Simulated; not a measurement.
# ScCd (Pm-3m): convergence with k mesh

Aim: find how far k mesh must go before the results for ScCd settle, at PBE. This setting moves, with any that are tied to it; all else stays.

Everything below comes from runs of the program. Logs are shortened: lines on timing, memory, paths and dates and some standing lists are left out, and cuts for length are marked.

### 1 The crystal as given

The structure is cubic, space group Pm-3m (No. 221). Conventional cell: a = 3.526 Å, b = 3.526 Å, c = 3.526 Å, α = 90.00°, β = 90.00°, γ = 90.00°. Around Cd (site symmetry m-3m) lie 8 Sc at 3.05 Å. Around Sc (site symmetry m-3m) lie 8 Cd at 3.05 Å.

The cell comes from a database or a generator and needn't be the stable form of this composition.

### 2 With k mesh 2 × 2 × 2

Contents of input.yaml:

```yaml
crystal:
  lattice:
    - [3.52625559, 0.0, 0.0]
    - [0.0, 3.52625559, 0.0]
    - [0.0, 0.0, 3.52625559]
  atoms:
    - { symbol: Cd, position: [0.0, 0.0, 0.0] }
    - { symbol: Sc, position: [0.5, 0.5, 0.5] }
hamiltonian:
  xc: pbe
  pseudopotentials: { kind: nc, accuracy: stringent }
kpoints:
  mp_grid: { grid: [2, 2, 2] }
scf:
  occupations: { method: cold, width: 0.1 }
output:
  forces: true
  stress: true
  eigenvalues: true
```

Potentials or basis: PseudoDojo stringent (PBE files).

Run with:

```sh
> dft run input.yaml --threads 2 --pin off --max-ram 5632MiB --backend cpu --events-out ev --progress --plain --runs-dir out
```

Run time: 1.7 s. Hardware: 2 threads of Intel Xeon at 2.50GHz (Skylake/Cascade Lake), shared host; peak memory 0.38 GiB.

What came out:

```
Free energy            : -6084.1136 eV
Pressure               : -0.3 GPa
Band gap on the k mesh : none (metal or under the smearing width)
```

### 3 With k mesh 3 × 3 × 3

Changes to input.yaml since step 2:

```diff
@@ -12,3 +12,3 @@
 kpoints:
-  mp_grid: { grid: [2, 2, 2] }
+  mp_grid: { grid: [3, 3, 3] }
 scf:
```

Potentials or basis: PseudoDojo stringent (PBE files).

Run with:

```sh
> dft run input.yaml --threads 2 --pin off --max-ram 5632MiB --backend cpu --events-out ev --progress --plain --runs-dir out
```

It took 1.6 s on 2 threads of Intel Xeon at 2.50GHz (Skylake/Cascade Lake), shared host; peak memory 0.38 GiB.

What came out:

* Free energy: -6083.8641 eV
* Pressure: 1.0 GPa
* Band gap on the k mesh: none (metal or under the smearing width)

### 4 With k mesh 4 × 4 × 4

Changes to input.yaml since step 3:

```diff
@@ -12,3 +12,3 @@
 kpoints:
-  mp_grid: { grid: [3, 3, 3] }
+  mp_grid: { grid: [4, 4, 4] }
 scf:
```

Run with:

```sh
> dft run input.yaml --threads 2 --pin off --max-ram 5632MiB --backend cpu --events-out ev --progress --plain --runs-dir out
```

It took 2.9 s on 2 threads of Intel Xeon at 2.50GHz (Skylake/Cascade Lake), shared host; peak memory 0.42 GiB.

Results:

- Free energy: -6083.8733 eV
- Pressure: 1.1 GPa
- Band gap on the k mesh: none (metal or under the smearing width)

### 5 With k mesh 6 × 6 × 6

Changes to input.yaml since step 4:

```diff
@@ -12,3 +12,3 @@
 kpoints:
-  mp_grid: { grid: [4, 4, 4] }
+  mp_grid: { grid: [6, 6, 6] }
 scf:
```

Run with:

```sh
> dft run input.yaml --threads 2 --pin off --max-ram 5632MiB --backend cpu --events-out ev --progress --plain --runs-dir out
```

Wall time 4.8 s (2 threads of Intel Xeon at 2.50GHz (Skylake/Cascade Lake), shared host); peak memory 0.46 GiB.

Results:

```yaml
Free_energy: -6084.0275 eV
Pressure: 0.9 GPa
Band_gap_on_the_k_mesh: none (metal or under the smearing width)
```

### 6 With k mesh 7 × 7 × 7

Changes to input.yaml since step 5:

```diff
@@ -12,3 +12,3 @@
 kpoints:
-  mp_grid: { grid: [6, 6, 6] }
+  mp_grid: { grid: [7, 7, 7] }
 scf:
```

Potentials or basis: PseudoDojo stringent (PBE files).

Run with:

```sh
> dft run input.yaml --threads 2 --pin off --max-ram 5632MiB --backend cpu --events-out ev --progress --plain --runs-dir out
```

Wall time 4.7 s (2 threads of Intel Xeon at 2.50GHz (Skylake/Cascade Lake), shared host); peak memory 0.46 GiB.

Results (log left out):

```yaml
Free_energy: -6084.0140 eV
Pressure: 0.9 GPa
Band_gap_on_the_k_mesh: none (metal or under the smearing width)
```

### 7 With k mesh 9 × 9 × 9

Changes to input.yaml since step 6:

```diff
@@ -12,3 +12,3 @@
 kpoints:
-  mp_grid: { grid: [7, 7, 7] }
+  mp_grid: { grid: [9, 9, 9] }
 scf:
```

Run with:

```sh
> dft run input.yaml --threads 2 --pin off --max-ram 5632MiB --backend cpu --events-out ev --progress --plain --runs-dir out
```

Wall time 7.3 s (2 threads of Intel Xeon at 2.50GHz (Skylake/Cascade Lake), shared host); peak memory 0.51 GiB.

Results (log left out):

| Quantity | Value |
| --- | --- |
| Free energy | -6084.0132 eV |
| Pressure | 1.0 GPa |
| Band gap on the k mesh | none (metal or under the smearing width) |

### 8 With k mesh 10 × 10 × 10

Changes to input.yaml since step 7:

```diff
@@ -12,3 +12,3 @@
 kpoints:
-  mp_grid: { grid: [9, 9, 9] }
+  mp_grid: { grid: [10, 10, 10] }
 scf:
```

Run with:

```sh
> dft run input.yaml --threads 2 --pin off --max-ram 5632MiB --backend cpu --events-out ev --progress --plain --runs-dir out
```

It took 12 s on 2 threads of Intel Xeon at 2.50GHz (Skylake/Cascade Lake), shared host; peak memory 0.57 GiB.

It converged, with:

```
Free energy            : -6084.0136 eV
Pressure               : 1.0 GPa
Band gap on the k mesh : none (metal or under the smearing width)
```

### 9 With k mesh 12 × 12 × 12

Changes to input.yaml since step 8:

```diff
@@ -12,3 +12,3 @@
 kpoints:
-  mp_grid: { grid: [10, 10, 10] }
+  mp_grid: { grid: [12, 12, 12] }
 scf:
```

Potentials or basis: PseudoDojo stringent (PBE files).

Run with:

```sh
> dft run input.yaml --threads 2 --pin off --max-ram 5632MiB --backend cpu --events-out ev --progress --plain --runs-dir out
```

The log of the run:

```text
Warning: RAYON_NUM_THREADS=2 ignored (pool sized by the plan → 2); use --threads N
Engine: dft, x86_64-unknown-linux-gnu
Pseudopotentials: kind: nc
Pseudopotential: Cd, nc, valence charge 20, recommended cutoff 1632.683175 eV (normal), Cd.nc.paw (PseudoDojo's, or run here from an input of PseudoDojo's; its table is named by hamiltonian.pseudopotentials.accuracy)
Pseudopotential: Sc, nc, valence charge 11, recommended cutoff 1061.244064 eV (normal), Sc.nc.paw (PseudoDojo's, or run here from an input of PseudoDojo's; its table is named by hamiltonian.pseudopotentials.accuracy)
Functional definition: PBE
  parameter kappa = 0.804
  parameter beta = 0.06672455060314922
  exchange = pbe_x(kappa = kappa, mu = beta*pi^2/3)
  correlation = pbe_c(beta = beta)
Crystal: 2 atoms, lattice volume = 43.847 Å³
Basis set: ecut = 1632.683175 eV, 6619 PW (Γ), exchange–correlation on 96×96×96 points (8 copies of the dense FFT grid, shifted against one another)
Bands: 20, of which v1, the nominal top of the filled ones, is band 16 counted from 1 (15 counted from 0)
Symmetry: 48 space group operations
Space group: Pm-3m (ITA 221), of the structure as read, at distance tolerance 3.5e-5 Å
k-points: 84 of 1728
Non-local potential: Cd, projectors of the file, l = 0: 2, l = 1: 2, l = 2: 2
Non-local potential: Sc, projectors of the file, l = 0: 2, l = 1: 2, l = 2: 2
Initial density: superposition of atomic densities (chi_scale 0.1, normalization cell, long waves kept (reshape's long-wave potential 0.00 eV rms))
Initial wavefunctions: pseudopotential atomic-orbital guess
Functional: x = pbe(κ = 0.804, μ = 0.2195149727645171), c = pbe(β = 0.06672455060314922)
SCF iter   1: F=—  HF=-6084.669983 eV  |F-HF|=—  |Δ(HF+E_count)|=         —  Δρ=6.23e-2  dr2=2.36e0  ethr=3.10e-3  ⟨swp⟩=5.5  Hψ=6818  notcnv=0
preconditioner: auto → Kerker (q_TF=auto, 2.575 Å⁻¹)  [metal: Δε(μ)=0.010 eV  Ē_g=6.787 eV  σ=0.100 eV  W_gap=0.07  n_scr=18 (ndim 8)  ℏωp=21.7 eV  f_vac=0.000  D(μ)=4.54/eV (n_scr^D=56)]
SCF iter   2: F=—  HF=-6084.097770 eV  |F-HF|=—  |Δ(HF+E_count)|=   5.72e-1  S|Δr|=    0.00e0  Δρ=2.17e-2  dr2=2.66e-1  ethr=3.10e-3  ⟨swp⟩=2.0  Hψ=3347  notcnv=0
SCF iter   3: F=—  HF=-6084.025980 eV  |F-HF|=—  |Δ(HF+E_count)|=   7.18e-2  S|Δr|=    0.00e0  Δρ=9.99e-3  dr2=4.88e-2  ethr=8.58e-4  ⟨swp⟩=1.6  Hψ=2471  notcnv=0
SCF iter   4: F=—  HF=-6084.012905 eV  |F-HF|=—  |Δ(HF+E_count)|=   1.31e-2  S|Δr|=    0.00e0  Δρ=2.48e-3  dr2=1.38e-3  ethr=1.57e-4  ⟨swp⟩=2.0  Hψ=2323  notcnv=0
SCF iter   5: F=—  HF=-6084.012793 eV  |F-HF|=—  |Δ(HF+E_count)|=   1.11e-4  S|Δr|=    0.00e0  Δρ=4.33e-4  dr2=3.29e-5  ethr=4.46e-6  ⟨swp⟩=2.1  Hψ=3356  notcnv=0
SCF iter   6: F=—  HF=-6084.013136 eV  |F-HF|=—  |Δ(HF+E_count)|=   3.42e-4  S|Δr|=    0.00e0  Δρ=1.58e-4  dr2=5.22e-6  ethr=1.06e-7  ⟨swp⟩=2.4  Hψ=2785  notcnv=0
SCF iter   7: F=—  HF=-6084.013136 eV  |F-HF|=—  |Δ(HF+E_count)|=   3.31e-7  S|Δr|=    0.00e0  Δρ=3.15e-5  dr2=4.82e-7  ethr=1.68e-8  ⟨swp⟩=2.5  Hψ=2843  notcnv=0
SCF iter   8: F=-6084.013136 eV  HF=-6084.013136 eV  |F-HF|=2.53e-8  |Δ(HF+E_count)|=   4.60e-8  S|Δr|=    0.00e0  Δρ=1.08e-5  dr2=3.25e-8  ethr=3.23e-10  ⟨swp⟩=8.1  Hψ=9564  notcnv=0
SCF 1 converged in 8 iterations: F = -6084.013136 eV  dr2 = 3.25e-8
SCF converged after 8 iterations
Stability not checked: this state was not tested for a lower state beside it, because cold or Methfessel-Paxton smearing, or corrected tetrahedra, fill the levels in a way that the test cannot read (fill_not_monotonic; see scf.lower_state_search)
Free energy (F): -6084.013136 eV
Harris-Foulkes:  -6084.013136 eV  (|F-HF|=2.53e-8)
Internal energy: -6084.011202 eV  (E = F + TS)
E sigma→0 (E₀):  -6084.012491 eV
Entropy (-TS):   -0.001934 eV (-0.967 meV/atom)
Fermi energy:    12.630833 eV
--- Per-component energies (eV) ---
  E_band       = -565.470341
  E_kinetic    = 2159.226370
  E_local      = -5670.146809  (includes V_loc(G=0)·N_el)
  E_nonlocal   = 345.388812
  E_hartree    = 1698.373182
  E_xc         = -878.190446
  E_vxc        = -796.673263  (∫ρ·V_xc dr)
  E_ewald      = -3738.662313
  E_smearing   = -0.001934  (= −TS)
  E_closure    = -0.000000  (closes the sum)
  Σ components = -6084.013136   (vs F -6084.013136, Δ=0.00e0)
--- Forces (eV/Å), atoms counted from 1 ---
  atom   1  Cd    -0.00000000     0.00000000     0.00000000
  atom   2  Sc     0.00000000    -0.00000000     0.00000000
  max |Σ_I F_I| component: 1.54e-29 eV/Å
--- Stress (GPa, compression-positive) ---
        0.979611      -0.000000       0.000000
        0.000000       0.979611       0.000000
        0.000000       0.000000       0.979611
  P = ⅓ Tr σ = 0.9796 GPa (9.796 kbar)
--- Band table (eV; the first three rows and the last of 84) ---
  k-point 0: bands = ["-90.0470", "-51.0719", "-51.0719", "-51.0719", "-37.4164", "-15.9859", "-15.9859", "-15.9859", "3.8051", "3.8051", "4.2343", "4.2343", "4.2343", "5.3190", "12.7814", "12.7814", "15.0212", "15.0212", "15.0212", "17.5779"]
  k-point 1: bands = ["-90.0470", "-51.0721", "-51.0719", "-51.0719", "-37.4159", "-15.9929", "-15.9854", "-15.9854", "3.8110", "3.8300", "4.2261", "4.2261", "4.2368", "5.4156", "12.7434", "12.7823", "14.8525", "14.8525", "15.0157", "17.1044"]
  k-point 2: bands = ["-90.0470", "-51.0728", "-51.0718", "-51.0718", "-37.4145", "-16.0122", "-15.9840", "-15.9840", "3.8274", "3.8964", "4.2038", "4.2038", "4.2435", "5.7066", "12.5388", "12.7849", "14.4928", "14.4928", "15.0010", "16.2475"]
  k-point 83: bands = ["-90.0467", "-51.0749", "-51.0749", "-51.0749", "-37.3942", "-16.0659", "-16.0659", "-16.0659", "3.9091", "3.9091", "3.9091", "4.5203", "4.5203", "11.1335", "11.1335", "11.1335", "13.8897", "15.6318", "15.6318", "17.1414"]
```

Run time: 17 s. Hardware: 2 threads of Intel Xeon at 2.50GHz (Skylake/Cascade Lake), shared host; peak memory 0.66 GiB.

Results:

```yaml
Free_energy: -6084.0131 eV
Pressure: 1.0 GPa
Band_gap_on_the_k_mesh: none (metal or under the smearing width)
```

### 10 Summary

| k mesh | energy less the tightest run, at zero smearing (meV/atom) | pressure (GPa) | SCF cycles | CPU time (s) | peak memory (GiB) |
| --- | --- | --- | --- | --- | --- |
| 2 × 2 × 2 | -47.68 | -0.30 | 7 | 3 | 0.38 |
| 3 × 3 × 3 | 76.37 | 0.98 | 7 | 2.9 | 0.38 |
| 4 × 4 × 4 | 70.75 | 1.10 | 8 | 5.2 | 0.42 |
| 6 × 6 × 6 | -7.01 | 0.91 | 8 | 8.8 | 0.46 |
| 7 × 7 × 7 | -0.55 | 0.91 | 8 | 8.8 | 0.46 |
| 9 × 9 × 9 | -0.33 | 0.99 | 8 | 14 | 0.51 |
| 10 × 10 × 10 | -0.54 | 0.98 | 8 | 23 | 0.57 |
| 12 × 12 × 12 | 0.00 | 0.98 | 8 | 33 | 0.66 |

Against the tightest run, the energy stays within 1 meV/atom from 7 × 7 × 7 on; the pressure stays within 0.1 GPa from 6 × 6 × 6 on. Meshes of other sizes hit other points, so gaps and Fermi surfaces needn't settle smoothly. The tightest run that finished is the yardstick and may itself not be fully converged.
